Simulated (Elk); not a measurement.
TbSe under changes of volume

One of the cells (24.125 Å³/atom); the others are scaled copies at fixed shape and fractional positions:

```
Tb Se
1.0
     0.00000    2.88951    2.88951
     2.88951    0.00000    2.88951
     2.88951    2.88951    0.00000
Tb Se
1 1
Direct
  0.00000 0.00000 0.00000
  0.50000 0.50000 0.50000
```

| Item | Value |
| --- | --- |
| Program | Elk 11.2.3 (patched build) |
| Functional | PBE |
| Potentials or basis | APW+lo converged |
| rgkmax | 10 |
| k mesh | 8 × 8 × 8 |
| Occupations | fermi-dirac, width 0.05 eV |
| Spin | collinear spin, ferromagnetic start |
| Seed fields in the spheres | [6.0, 0.0] a.u. |

| volume (Å³/atom) | energy over the lowest point (meV/atom) | moment (μB per cell) |
| --- | --- | --- |
| 22.233 | ? | ? |
| 22.706 | 20.09 | 5.57 |
| 23.179 | 0.00 | 5.56 |
| 24.125 | 50.15 | 5.50 |
| 24.598 | 2.57 | 5.52 |
| 25.071 | 0.92 | 5.52 |

**Question.** What does the run at 22.233 Å³/atom give?

**Answer.** Energy over the lowest point 46.12 meV/atom; moment 5.58 μB per cell.

The energies don't lie on one smooth curve, so no fit is given. The run at 24.125 Å³/atom lies farthest off, from a change of basis, grid or state.

Energies are extrapolated to zero smearing.

Caveats: no other magnetic states were tried; the magnetic or orbital state may not be the lowest; without U or exact exchange the f levels are misplaced, which can close gaps and shift moments and volumes.

Timing: 6 timed runs behind this (PBE equation of state; inputs of 2 atoms) took 2 to 2.8 min of wall time each (median 2.2 min), on 4 threads of Arm Neoverse V1. Launch command: `OMP_NUM_THREADS=4 elk`. The hosts were shared with other jobs, which can slow a run.
